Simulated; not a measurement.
# AlGaAs2 (R3m): notebook

One crystal, AlGaAs2, is run at these levels: LDA, r2SCAN; tasks: band structure, single point, equation of state.

Everything below comes from runs of the program. Logs are shortened: lines on timing, memory, paths and dates and some standing lists are left out, and cuts for length are marked.

**1. The structure**

Symmetry: R3m, No. 160, trigonal system. The conventional cell has a = 4.011 Å, b = 4.011 Å, c = 19.638 Å, α = 90.00°, β = 90.00°, γ = 120.00°. As (site symmetry 3m) is surrounded by 3 Al at 2.45 Å and 1 Ga at 2.46 Å. As (site symmetry 3m) is surrounded by 1 Al at 2.46 Å and 3 Ga at 2.46 Å. Around Ga (site symmetry 3m) lie 4 As at 2.46 Å. Al (site symmetry 3m) is surrounded by 4 As at 2.45 to 2.46 Å.

The cell comes from a database or a generator and needn't be the stable form of this composition.

**2. Band structure, LDA**

The input, input.yaml:

```yaml
crystal:
  lattice:
    - [2.0056614335, 1.1579691685, 6.5458783057]
    - [-2.0056614335, 1.1579691685, 6.5458783057]
    - [0.0, -2.3159383371, 6.5458783057]
  atoms:
    - { symbol: As, position: [0.37473107, 0.37473107, 0.37473107] }
    - { symbol: As, position: [0.87515576, 0.87515576, 0.87515576] }
    - { symbol: Ga, position: [0.49987105, 0.49987105, 0.49987105] }
    - { symbol: Al, position: [0.00024112, 0.00024112, 0.00024112] }
hamiltonian:
  xc: lda
  pseudopotentials: { kind: paw }
kpoints:
  mp_grid: { grid: [8, 8, 8] }
  band_path:
    path:
      - [[0.0, 0.0, 0.0], [0.5, 0.0, 0.0], [0.5, 0.1875291921, -0.1875291921]]
      - [[0.8124708079, 0.5, 0.1875291921], [0.5, 0.5, 0.5], [0.0, 0.0, 0.0], [0.3437645961, 0.0, -0.3437645961]]
      - [[0.6562354039, 0.3437645961, 0.0], [0.5, 0.5, 0.0], [0.6562354039, 0.6562354039, 0.1875291921], [0.5, 0.5, 0.5]]
      - [[0.5, 0.0, 0.0], [0.8124708079, 0.3437645961, 0.3437645961]]
    npoints: 14
scf:
  occupations: { method: fermi_dirac, width: 0.05 }
  n_extra_bands: 10
output:
  forces: true
  stress: true
  eigenvalues: true
  fatbands: true
```

Potentials or basis: built-in PAW.

Launch:

```bash
$ dft run input.yaml --threads 2 --pin off --max-ram 5632MiB --backend cpu --events-out ev --progress --plain --runs-dir out
```

Standard output:

```text
Warning: RAYON_NUM_THREADS=2 ignored (pool sized by the plan → 2); use --threads N
basis.fft_grid_basis auto: the FFT boxes are laid along the combinations [[1, 0, -1], [0, 1, -1], [0, 0, 1]] of the cell's own vectors, 4.011, 4.011 and 6.943 Å long. The dense box has 27×27×48 points. Along the cell's own vectors, as sized, it would have 48×48×48, 3.16 times as many. Of the 6 symmetry operations that the crystal satisfies within crystal.symmetry.tolerance (time reversal apart; of a slab, those that keep its plane) the dense box along the cell's own vectors carries 6, and the one as laid loses 4 of those. basis.fft_grid_basis: typed keeps the cell's own vectors: state it where this run's energies or levels are differenced outside the engine with another run's, or held beside a run that keeps those vectors.
scf.n_extra_bands = 10 over 23 filled bands (N_el = 46.0): the run solves 33 bands
Engine: dft, x86_64-unknown-linux-gnu
Pseudopotentials: kind: paw
Pseudopotential: As, paw, valence charge 15, recommended cutoff 420 eV (normal), As.paw
Pseudopotential: Ga, paw, valence charge 13, recommended cutoff 420 eV (normal), Ga.paw
Pseudopotential: Al, paw, valence charge 3, recommended cutoff 420 eV (normal), Al.paw
Functional definition: SPW92
  exchange = slater_x
  correlation = pw_c
Crystal: 4 atoms, lattice volume = 91.217 Å³
Basis set: ecut = 420 eV, 1779 PW (Γ), FFT grids on a1−a3, a2−a3, a3
Bands: 33, of which v1, the nominal top of the filled ones, is band 23 counted from 1 (22 counted from 0)
Symmetry: 6 space group operations
Space group: R3m (ITA 160), of the structure as read, at distance tolerance 4.5e-5 Å
k-points: 65 of 512 (time reversal used)
Non-local potential: As, projectors of the file, l = 0: 2, l = 1: 2, l = 2: 3, l = 3: 1
Non-local potential: Ga, projectors of the file, l = 0: 2, l = 1: 2, l = 2: 3, l = 3: 1
Non-local potential: Al, projectors of the file, l = 0: 2, l = 1: 2, l = 2: 1
PAW form: soft (Blöchl's): semilocal exchange-correlation on the pseudo side does not see the compensation charge
PAW frozen core: As, regenerated for the run's functional, and the local potential with it (the file was generated under x = pbe(κ = 0.804, μ = 0.2195149727645171), c = pbe(β = 0.06672455060314922))
PAW frozen core: Ga, regenerated for the run's functional, and the local potential with it (the file was generated under x = pbe(κ = 0.804, μ = 0.2195149727645171), c = pbe(β = 0.06672455060314922))
PAW frozen core: Al, regenerated for the run's functional, and the local potential with it (the file was generated under x = pbe(κ = 0.804, μ = 0.2195149727645171), c = pbe(β = 0.06672455060314922))
PAW one-centre angular grid: As, 590 points (default); XC on 64 Gauss nodes
PAW one-centre angular grid: Ga, 590 points (default); XC on 64 Gauss nodes
PAW one-centre angular grid: Al, 110 points (default); XC on 64 Gauss nodes
Initial density: superposition of atomic densities (neutral atoms: chi_scale 0, normalization atom), corrected by the library's trained network
Initial wavefunctions: pseudopotential atomic-orbital guess
Functional: x = slater, c = lda
SCF iter   1: F=—  HF=-13768.759798 eV  |F-HF|=—  |Δ(HF+E_count)|=         —  Δρ=4.60e-3  dr2=1.66e-2  ethr=1.77e-3  ⟨swp⟩=6.2  Hψ=9584  notcnv=0  defer=22
preconditioner: auto → Resta (q_TF=auto, 2.434 Å⁻¹)  ε∞=2.9  [insulator: Δε(μ)=0.646 eV  Ē_g=14.497 eV  σ=0.050 eV  W_gap=1.00  n_scr=28 (ndim 8)  ℏωp=19.8 eV  f_vac=0.039  D(μ)=0.00/eV (n_scr^D=0)  ε∞_Penn≈2.9]
SCF iter   2: F=—  HF=-13768.754699 eV  |F-HF|=—  |Δ(HF+E_count)|=   5.10e-3  Δρ=2.61e-3  dr2=3.61e-3  ethr=3.60e-5  ⟨swp⟩=1.2  Hψ=2689  notcnv=0  defer=121
SCF iter   3: F=—  HF=-13768.754346 eV  |F-HF|=—  |Δ(HF+E_count)|=   3.53e-4  Δρ=7.08e-4  dr2=4.86e-4  ethr=7.86e-6  ⟨swp⟩=2.0  Hψ=2266  notcnv=0  defer=121
SCF iter   4: F=—  HF=-13768.754124 eV  |F-HF|=—  |Δ(HF+E_count)|=   2.22e-4  Δρ=2.43e-4  dr2=5.45e-5  ethr=1.06e-6  ⟨swp⟩=2.0  Hψ=2778  notcnv=0  defer=121
SCF iter   5: F=—  HF=-13768.754119 eV  |F-HF|=—  |Δ(HF+E_count)|=   5.27e-6  Δρ=7.30e-5  dr2=5.85e-6  ethr=1.18e-7  ⟨swp⟩=2.0  Hψ=2258  notcnv=0  defer=121
SCF iter   6: F=—  HF=-13768.754121 eV  |F-HF|=—  |Δ(HF+E_count)|=   1.72e-6  Δρ=1.52e-5  dr2=3.25e-7  ethr=1.27e-8  ⟨swp⟩=3.0  Hψ=3103  notcnv=0  defer=121
SCF iter   7: F=-13768.754120 eV  HF=-13768.754120 eV  |F-HF|=4.24e-9  |Δ(HF+E_count)|=   1.52e-7  Δρ=6.39e-6  dr2=3.18e-8  ethr=2.17e-10  ⟨swp⟩=8.9  Hψ=10707  notcnv=0
SCF 1 converged in 7 iterations: F = -13768.754120 eV  dr2 = 3.18e-8
NSCF: frozen V_eff on 130 k-points
SCF converged after 7 iterations
Free energy (F): -13768.754120 eV
Harris-Foulkes:  -13768.754120 eV  (|F-HF|=4.24e-9)
Internal energy: -13768.754113 eV  (E = F + TS)
E sigma→0 (E₀):  -13768.754117 eV
Entropy (-TS):   -0.000007 eV (-0.002 meV/atom)
Fermi energy:    7.290248 eV
--- Per-component energies (eV) ---
  E_band       = -606.776567
  E_kinetic    = 347.061942
  E_local      = -6415.891703  (includes V_loc(G=0)·N_el)
  E_nonlocal   = -892.585044
  E_hartree    = 3283.659509
  E_xc         = -266.018921
  E_vxc        = -247.064616  (∫ρ·V_xc dr)
  E_paw        = -5864.400438  (= ΣΔE_a)
  E_vpaw       = 34.376433  (= ΣTr[D̂ρ^β])
  E_aug_tail   = -0.000133  (compensation charges beyond the density's cutoff)
  E_ewald      = -3966.513982
  E_core_change = 5.934657  (= ΣΔE_core)
  E_smearing   = -0.000007  (= −TS)
  E_closure    = -0.000000  (closes the sum)
  Σ components = -13768.754120   (vs F -13768.754120, Δ=0.00e0)
--- Forces (eV/Å), atoms counted from 1 ---
  atom   1  As     0.00000000    -0.00000000     0.05192783
  atom   2  As     0.00000000     0.00000000    -0.06128897
  atom   3  Ga     0.00000000     0.00000000    -0.01299912
  atom   4  Al     0.00000000    -0.00000000     0.02236540
  max |Σ_I F_I| component: 5.13e-6 eV/Å
--- Stress (GPa, compression-positive) ---
       -2.037434       0.000000       0.000000
        0.000000      -2.037434      -0.000000
       -0.000000      -0.000000      -2.008098
  P = ⅓ Tr σ = -2.0277 GPa (-20.277 kbar)
--- Band table (eV; the first three rows and the last of 65) ---
  k-point 0: bands = ["-28.0891", "-28.0891", "-28.0666", "-28.0649", "-28.0649", "-27.9355", "-27.9230", "-27.9230", "-27.9049", "-27.9049", "-7.8199", "-7.7714", "-7.7714", "-7.7081", "-7.7081", "-5.4112", "-3.8236", "0.7952", "5.9081", "5.9081", "6.8809", "6.9071", "6.9071", "7.5949", "8.6676", "10.8642", "10.8642", "10.8678", "11.5038", "11.5038", "14.4700", "14.8176", "16.3708"]
  k-point 1: bands = ["-28.0891", "-28.0889", "-28.0665", "-28.0650", "-28.0649", "-27.9354", "-27.9231", "-27.9230", "-27.9050", "-27.9048", "-7.8206", "-7.7755", "-7.7676", "-7.7101", "-7.7077", "-5.2580", "-3.7301", "0.9045", "4.8199", "5.3943", "5.7220", "6.5526", "6.6272", "8.8511", "9.5695", "10.5836", "11.2589", "11.3849", "11.4493", "12.0288", "14.8742", "15.1315", "15.6866"]
  k-point 2: bands = ["-28.0891", "-28.0884", "-28.0663", "-28.0651", "-28.0649", "-27.9351", "-27.9233", "-27.9230", "-27.9050", "-27.9043", "-7.8284", "-7.7786", "-7.7589", "-7.7147", "-7.7062", "-4.8227", "-3.5016", "1.0982", "3.4689", "3.6819", "5.3599", "5.8994", "5.8995", "9.3261", "9.8235", "10.5557", "12.3308", "12.3887", "12.5645", "13.3113", "14.0202", "14.6393", "15.3514"]
  k-point 64: bands = ["-28.0891", "-28.0891", "-28.0666", "-28.0649", "-28.0649", "-27.9355", "-27.9230", "-27.9230", "-27.9050", "-27.9050", "-7.8211", "-7.7715", "-7.7715", "-7.7080", "-7.7080", "-4.9339", "-4.6098", "2.7873", "3.4462", "6.1853", "6.1853", "6.4617", "6.4617", "8.3876", "9.1357", "11.5205", "11.5205", "11.6742", "11.6742", "12.6239", "13.2396", "15.2755", "15.2755"]
```

bands.tsv:

```text
# k_distance	band_0	band_1	band_2	band_3	band_4	band_5	band_6	band_7	band_8	band_9	band_10	band_11	band_12	band_13	band_14	band_15	band_16	band_17	band_18	band_19	band_20	band_21	band_22	band_23	band_24	band_25	band_26	band_27	band_28	band_29	band_30	band_31	band_32
# fermi_ev = 7.290248
[... 150 lines left out ...]
5.850190	-35.379400	-35.378000	-35.356175	-35.355567	-35.355159	-35.224982	-35.213738	-35.213265	-35.195207	-35.193881	-15.137938	-15.064096	-15.039446	-15.010449	-14.991677	-11.062577	-10.649351	-6.748787	-5.926611	-2.947391	-2.691509	-2.169894	-1.536917	1.143469	1.601368	2.139247	3.998118	4.623153	7.519074	8.607494	8.869422	9.330771	10.227197
5.873399	-35.379400	-35.378002	-35.356175	-35.355568	-35.355160	-35.224981	-35.213738	-35.213265	-35.195207	-35.193883	-15.137877	-15.064142	-15.039464	-15.010425	-14.991693	-11.075900	-10.633395	-6.768069	-5.953356	-2.890239	-2.711838	-2.050194	-1.497140	1.083664	1.485501	2.047786	4.025815	4.535342	7.505148	8.812080	9.012384	9.499333	10.207401
```

It took 16 s on 2 threads of Intel Xeon 6975P-C (Granite Rapids), shared host; peak memory 0.48 GiB.

What came out:

| Property | Result |
| --- | --- |
| Free energy | -13768.7541 eV |
| Pressure | -2.0 GPa |
| Largest force | 0.061 eV/Å |
| Band gap on the k mesh | 0.69 eV, direct |
| Band gap along the path | 0.69 eV, direct |

Forces in eV/Å, atoms in the order of the input:
```
As   0.000  0.000  0.052
As   0.000  0.000 -0.061
Ga   0.000  0.000 -0.013
Al   0.000  0.000  0.022
```

Levels at the corners of the path, in eV from the valence-band top:
```tsv
point	band 19	band 20	band 21	band 22	band 23	band 24	band 25	band 26	band 27	band 28
Γ	-1.00	-1.00	-0.03	0.00	0.00	0.69	1.76	3.96	3.96	3.96
L	-5.24	-3.08	-2.88	-1.87	-1.77	2.20	2.36	4.77	4.91	5.96
B1	-5.35	-3.53	-3.46	-1.93	-1.89	2.31	2.81	5.33	5.59	6.13
B	-5.35	-3.53	-3.46	-1.93	-1.89	2.31	2.81	5.33	5.59	6.13
Z	-3.46	-0.72	-0.72	-0.45	-0.45	1.48	2.23	4.61	4.61	4.77
Γ	-1.00	-1.00	-0.03	0.00	0.00	0.69	1.76	3.96	3.96	3.96
X	-5.33	-3.74	-3.32	-2.10	-1.81	2.18	3.67	4.22	5.71	6.49
Q	-5.33	-3.74	-3.32	-2.10	-1.81	2.18	3.67	4.22	5.71	6.49
F	-5.72	-2.41	-2.41	-0.98	-0.98	1.16	1.38	2.09	4.60	4.63
P1	-5.57	-2.51	-2.33	-1.67	-1.11	1.47	1.87	2.43	4.41	4.92
Z	-3.46	-0.72	-0.72	-0.45	-0.45	1.48	2.23	4.61	4.61	4.77
L	-5.24	-3.08	-2.88	-1.87	-1.77	2.20	2.36	4.77	4.91	5.96
P	-5.57	-2.51	-2.33	-1.67	-1.11	1.47	1.87	2.43	4.41	4.92
```

Caveat: the PAW data sets come from PBE, with cores solved anew for the run's functional, which leaves a small shift of forces and pressure.

**3. Single point, LDA, 21.44 Å³/atom (volume scaled by 0.94)**

The input, input.yaml:

```yaml
crystal:
  lattice:
    - [1.964718079, 1.1343305118, 6.4122514576]
    - [-1.964718079, 1.1343305118, 6.4122514576]
    - [0.0, -2.2686610237, 6.4122514576]
  atoms:
    - { symbol: As, position: [0.37473107, 0.37473107, 0.37473107] }
    - { symbol: As, position: [0.87515576, 0.87515576, 0.87515576] }
    - { symbol: Ga, position: [0.49987105, 0.49987105, 0.49987105] }
    - { symbol: Al, position: [0.00024112, 0.00024112, 0.00024112] }
hamiltonian:
  xc: lda
  pseudopotentials: { kind: paw }
kpoints:
  mp_grid: { grid: [8, 8, 8] }
scf:
  occupations: { method: fermi_dirac, width: 0.05 }
output:
  forces: true
  stress: true
  eigenvalues: true
```

Potentials or basis: built-in PAW.

Launch:

```bash
$ dft run input.yaml --threads 2 --pin off --max-ram 5632MiB --backend cpu --events-out ev --progress --plain --runs-dir out
```

Run time: 5.1 s. Hardware: 2 threads of Intel Xeon 6975P-C (Granite Rapids), shared host; peak memory 0.43 GiB.

The run converged. Its results:

```
Free energy            : -13768.7478 eV
Pressure               : 2.7 GPa
Largest force          : 0.073 eV/Å
Band gap on the k mesh : 1.05 eV, direct
```

Caveat: the PAW data sets come from PBE, with cores solved anew for the run's functional, which leaves a small shift of forces and pressure.

**4. Single point, LDA, 21.89 Å³/atom (volume scaled by 0.96)**

Edit input.yaml of step 3 so:

```diff
@@ -2,5 +2,5 @@
   lattice:
-    - [1.964718079, 1.1343305118, 6.4122514576]
-    - [-1.964718079, 1.1343305118, 6.4122514576]
-    - [0.0, -2.2686610237, 6.4122514576]
+    - [1.9785545777, 1.142319018, 6.4574096458]
+    - [-1.9785545777, 1.142319018, 6.4574096458]
+    - [0.0, -2.2846380361, 6.4574096458]
   atoms:
@@ -21 +21,5 @@
   eigenvalues: true
+  write_density: true
+  write_potential: true
+  elf: true
+  volumetric_format: npy
```

Launch:

```bash
$ dft run input.yaml --threads 2 --pin off --max-ram 5632MiB --backend cpu --events-out ev --progress --plain --runs-dir out
```

Run time: 6.2 s. Hardware: 2 threads of Intel Xeon 6975P-C (Granite Rapids), shared host; peak memory 0.44 GiB.

The run converged. Its results:

```
Free energy            : -13768.7680 eV
Pressure               : 0.9 GPa
Largest force          : 0.069 eV/Å
Band gap on the k mesh : 0.93 eV, direct
```

Caveat: the PAW data sets come from PBE, with cores solved anew for the run's functional, which leaves a small shift of forces and pressure.

**5. Single point, LDA, 22.35 Å³/atom (volume scaled by 0.98)**

Edit input.yaml of step 4 so:

```diff
@@ -2,5 +2,5 @@
   lattice:
-    - [1.9785545777, 1.142319018, 6.4574096458]
-    - [-1.9785545777, 1.142319018, 6.4574096458]
-    - [0.0, -2.2846380361, 6.4574096458]
+    - [1.9922002129, 1.1501973292, 6.5019449128]
+    - [-1.9922002129, 1.1501973292, 6.5019449128]
+    - [0.0, -2.3003946584, 6.5019449128]
   atoms:
@@ -21,5 +21 @@
   eigenvalues: true
-  write_density: true
-  write_potential: true
-  elf: true
-  volumetric_format: npy
```

Launch:

```bash
$ dft run input.yaml --threads 2 --pin off --max-ram 5632MiB --backend cpu --events-out ev --progress --plain --runs-dir out
```

It took 4.5 s on 2 threads of Intel Xeon 6975P-C (Granite Rapids), shared host; peak memory 0.43 GiB.

It converged, with:

| Property | Result |
| --- | --- |
| Free energy | -13768.7694 eV |
| Pressure | -0.6 GPa |
| Largest force | 0.065 eV/Å |
| Band gap on the k mesh | 0.81 eV, direct |

Caveat: the PAW data sets come from PBE, with cores solved anew for the run's functional, which leaves a small shift of forces and pressure.

**6. Single point, LDA, 22.80 Å³/atom**

Edit input.yaml of step 5 so:

```diff
@@ -2,5 +2,5 @@
   lattice:
-    - [1.9922002129, 1.1501973292, 6.5019449128]
-    - [-1.9922002129, 1.1501973292, 6.5019449128]
-    - [0.0, -2.3003946584, 6.5019449128]
+    - [2.0056614335, 1.1579691685, 6.5458783057]
+    - [-2.0056614335, 1.1579691685, 6.5458783057]
+    - [0.0, -2.3159383371, 6.5458783057]
   atoms:
```

Potentials or basis: built-in PAW.

Launch:

```bash
$ dft run input.yaml --threads 2 --pin off --max-ram 5632MiB --backend cpu --events-out ev --progress --plain --runs-dir out
```

Wall time 4.8 s (2 threads of Intel Xeon 6975P-C (Granite Rapids), shared host); peak memory 0.44 GiB.

The run converged. Its results:

| Property | Result |
| --- | --- |
| Free energy | -13768.7541 eV |
| Pressure | -2.0 GPa |
| Largest force | 0.061 eV/Å |
| Band gap on the k mesh | 0.69 eV, direct |

Caveat: the PAW data sets come from PBE, with cores solved anew for the run's functional, which leaves a small shift of forces and pressure.

**7. Single point, LDA, 23.26 Å³/atom (volume scaled by 1.02)**

Edit input.yaml of step 6 so:

```diff
@@ -2,5 +2,5 @@
   lattice:
-    - [2.0056614335, 1.1579691685, 6.5458783057]
-    - [-2.0056614335, 1.1579691685, 6.5458783057]
-    - [0.0, -2.3159383371, 6.5458783057]
+    - [2.0189443466, 1.165638062, 6.5892297565]
+    - [-2.0189443466, 1.165638062, 6.5892297565]
+    - [0.0, -2.3312761241, 6.5892297565]
   atoms:
```

Launch:

```bash
$ dft run input.yaml --threads 2 --pin off --max-ram 5632MiB --backend cpu --events-out ev --progress --plain --runs-dir out
```

Wall time 4 s (2 threads of Intel Xeon 6975P-C (Granite Rapids), shared host); peak memory 0.43 GiB.

The run converged. Its results:

- Free energy: -13768.7238 eV
- Pressure: -3.3 GPa
- Largest force: 0.057 eV/Å
- Band gap on the k mesh: 0.57 eV, direct

Caveat: the PAW data sets come from PBE, with cores solved anew for the run's functional, which leaves a small shift of forces and pressure.

**8. Single point, LDA, 23.72 Å³/atom (volume scaled by 1.04)**

Edit input.yaml of step 7 so:

```diff
@@ -2,5 +2,5 @@
   lattice:
-    - [2.0189443466, 1.165638062, 6.5892297565]
-    - [-2.0189443466, 1.165638062, 6.5892297565]
-    - [0.0, -2.3312761241, 6.5892297565]
+    - [2.0320547422, 1.1732073524, 6.6320181617]
+    - [-2.0320547422, 1.1732073524, 6.6320181617]
+    - [0.0, -2.3464147049, 6.6320181617]
   atoms:
@@ -21 +21,5 @@
   eigenvalues: true
+  write_density: true
+  write_potential: true
+  elf: true
+  volumetric_format: npy
```

Launch:

```bash
$ dft run input.yaml --threads 2 --pin off --max-ram 5632MiB --backend cpu --events-out ev --progress --plain --runs-dir out
```

It took 6.3 s on 2 threads of Intel Xeon 6975P-C (Granite Rapids), shared host; peak memory 0.46 GiB.

It converged, with:

* Free energy: -13768.6802 eV
* Pressure: -4.4 GPa
* Largest force: 0.052 eV/Å
* Band gap on the k mesh: 0.45 eV, direct

Caveat: the PAW data sets come from PBE, with cores solved anew for the run's functional, which leaves a small shift of forces and pressure.

**9. Single point, LDA, 24.17 Å³/atom (volume scaled by 1.06)**

Edit input.yaml of step 8 so:

```diff
@@ -2,5 +2,5 @@
   lattice:
-    - [2.0320547422, 1.1732073524, 6.6320181617]
-    - [-2.0320547422, 1.1732073524, 6.6320181617]
-    - [0.0, -2.3464147049, 6.6320181617]
+    - [2.044998115, 1.1806802122, 6.6742614545]
+    - [-2.044998115, 1.1806802122, 6.6742614545]
+    - [0.0, -2.3613604244, 6.6742614545]
   atoms:
@@ -21,5 +21 @@
   eigenvalues: true
-  write_density: true
-  write_potential: true
-  elf: true
-  volumetric_format: npy
```

Potentials or basis: built-in PAW.

Launch:

```bash
$ dft run input.yaml --threads 2 --pin off --max-ram 5632MiB --backend cpu --events-out ev --progress --plain --runs-dir out
```

Run time: 4.1 s. Hardware: 2 threads of Intel Xeon 6975P-C (Granite Rapids), shared host; peak memory 0.45 GiB.

Results (log left out):

* Free energy: -13768.6246 eV
* Pressure: -5.4 GPa
* Largest force: 0.048 eV/Å
* Band gap on the k mesh: 0.34 eV, direct

Caveat: the PAW data sets come from PBE, with cores solved anew for the run's functional, which leaves a small shift of forces and pressure.

**10. Equation of state, LDA**

This step only gathers the single runs of the series.

Results:

```
Equilibrium volume                        : 22.15 Å³/atom
Bulk modulus at fixed shape and positions : 75 GPa
Pressure derivative of the bulk modulus   : 4.5
```

Energy against volume, from the lowest point:
```csv
volume (Å³/atom),energy (meV/atom)
21.436,5.40
21.892,0.35
22.348,0.00
22.804,3.83
23.260,11.40
23.716,22.31
24.172,36.20
```

Caveat: the cell was scaled at fixed shape and fractional positions, which overstates the stiffness of a crystal with free parameters, most of all of layers and chains.

(Part 1 of 2 ends here.)
